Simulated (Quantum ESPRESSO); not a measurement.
AlRh: equation of state with PBE

AlRh:

```
Rh Al
1.0
     2.97732    0.00000    0.00000
     0.00000    2.97732    0.00000
     0.00000    0.00000    2.97732
Rh Al
1 1
Direct
  0.50000 0.50000 0.50000
  0.00000 0.00000 0.00000
```

The cell comes from a database or a generator and needn't be the stable form of this composition.

| Item | Value |
| --- | --- |
| Program | Quantum ESPRESSO 7.5 |
| Task | equation of state |
| Functional | PBE |
| Potentials or basis | SSSP 1.3 efficiency PBE |
| Cutoff | 816 eV |
| Density cutoff | 5987 eV |
| k mesh | 9 × 9 × 9 |
| Occupations | fermi-dirac, width 0.05 eV |
| Spin | no spin polarisation |

| Item | Value |
| --- | --- |
| Equilibrium volume | 13.50 Å³/atom |
| Bulk modulus | 196 GPa |
| Pressure derivative of the bulk modulus | 4.5 |

Energy against volume, from the lowest point:
```tsv
volume (Å³/atom)	energy (meV/atom)
12.404	63.05
12.668	34.87
12.932	15.56
13.196	4.20
13.460	0.00
13.724	2.22
13.988	10.18
```

All runs of the series together: 83 s on 1 thread of Arm Neoverse V2, on a shared host.
